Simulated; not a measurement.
# ZrO2: the band gap up the ladder of functionals

One table from this session's results is given with a row withheld; the runs are named, their logs left out.

Code: an electronic-structure code. PAW datasets, plane waves. Spin-unpolarised throughout; all numbers are computed.

## The structure to begin with

The cell was relaxed beforehand with r2SCAN.

It is orthorhombic, Pnma (No. 62); a = 5.822 Å, b = 5.383 Å, c = 4.983 Å in the conventional setting, 13.01 Å³ an atom. Zr has 6 O at 2.09–2.12 Å; O has 3 Zr at 2.09–2.12 Å.

As a file:

```cif
data_structure
_symmetry_space_group_name_H-M 'P 1'
_symmetry_Int_Tables_number 1
_cell_length_a 5.8217
_cell_length_b 5.3832
_cell_length_c 4.9830
_cell_angle_alpha 90.000
_cell_angle_beta 90.000
_cell_angle_gamma 90.000
_cell_volume 156.17
loop_
_atom_site_label
_atom_site_type_symbol
_atom_site_fract_x
_atom_site_fract_y
_atom_site_fract_z
_atom_site_occupancy
Zr1 Zr 0.85609 0.25000 0.41758 1
Zr2 Zr 0.64391 0.75000 0.91758 1
Zr3 Zr 0.35609 0.25000 0.08242 1
Zr4 Zr 0.14391 0.75000 0.58242 1
O1 O 0.61673 0.01328 0.22326 1
O2 O 0.88327 0.98672 0.72326 1
O3 O 0.61673 0.48672 0.22326 1
O4 O 0.88327 0.51328 0.72326 1
O5 O 0.11673 0.01328 0.27674 1
O6 O 0.38327 0.98672 0.77674 1
O7 O 0.11673 0.48672 0.27674 1
O8 O 0.38327 0.51328 0.77674 1
```

The first run:

File input.yaml:

```yaml
crystal:
  lattice:
    - [5.8216749739, 0.0, 0.0]
    - [0.0, 5.3832363999, 0.0]
    - [0.0, 0.0, 4.9830351513]
  atoms:
    - { symbol: Zr, position: [0.856093003, 0.25, 0.4175829386] }
    - { symbol: Zr, position: [0.643906997, 0.75, 0.9175829386] }
    - { symbol: Zr, position: [0.356093003, 0.25, 0.0824170614] }
    - { symbol: Zr, position: [0.143906997, 0.75, 0.5824170614] }
    - { symbol: O, position: [0.6167280994, 0.0132792171, 0.2232568217] }
    - { symbol: O, position: [0.8832719006, 0.9867207829, 0.7232568217] }
    - { symbol: O, position: [0.6167280994, 0.4867207829, 0.2232568217] }
    - { symbol: O, position: [0.8832719006, 0.5132792171, 0.7232568217] }
    - { symbol: O, position: [0.1167280994, 0.0132792171, 0.2767431783] }
    - { symbol: O, position: [0.3832719006, 0.9867207829, 0.7767431783] }
    - { symbol: O, position: [0.1167280994, 0.4867207829, 0.2767431783] }
    - { symbol: O, position: [0.3832719006, 0.5132792171, 0.7767431783] }
kpoints:
  mp_grid: { grid: [4, 6, 6] }
  band_path:
    path:
      - [[0.0, 0.0, 0.0], [0.5, 0.0, 0.0], [0.5, 0.5, 0.0], [0.0, 0.5, 0.0], [0.0, 0.0, 0.0], [0.0, 0.0, 0.5], [0.5, 0.0, 0.5], [0.5, 0.5, 0.5], [0.0, 0.5, 0.5], [0.0, 0.0, 0.5]]
      - [[0.5, 0.0, 0.0], [0.5, 0.0, 0.5]]
      - [[0.0, 0.5, 0.0], [0.0, 0.5, 0.5]]
      - [[0.5, 0.5, 0.0], [0.5, 0.5, 0.5]]
    npoints: 10
hamiltonian:
  xc: pbe
scf:
  occupations: { method: fermi_dirac, width: 0.02 }
  n_extra_bands: 7
output:
  forces: true
  stress: true
  eigenvalues: true
```

Steps of the session up to this table: PBE band path; r2SCAN; Single point with HSE06; PBE+SOC; PBE0.

One of the session's tables, all rows but one given; the rest of the session is left out.

| level | gap (eV) |
| --- | --- |
| PBE | 3.59 |
| r2SCAN | 4.08 |
| HSE06 | 5.18 |
| PBE+SOC | 3.59 |
| PBE0 | ? |

Q: Estimate the row for PBE0 from the others.

As computed: gap (eV): 5.94. In the column «gap (eV)» it is the highest.

Meshes: PBE 4×6×6, r2SCAN 4×6×6, HSE06 4×4×4, PBE+SOC 4×6×6, PBE0 4×4×4

PBE reaches 69 % of the HSE06 value, and r2SCAN 79 %. PBE0 lies 0.76 eV above HSE06, which differs from it by screening the long-range exchange.

To keep in mind: Warnings in the runs' records: stress scf threshold loose, stress exchange threshold loose.

Timing: 5 timed runs behind this (inputs of 12 atoms) needed 8.7 s to 1.9 min of wall time each (median 13 s), on one NVIDIA H100 GPU, with 2 threads of AMD EPYC 7R13 (Zen 3). For example: r2SCAN single point, 8.7 s; PBE band structure, 11 s; PBE0 single point, 98 s; HSE06 single point, 1.9 min. Each time covers all that its run computed. The hosts were shared with other jobs. The program was a development build.
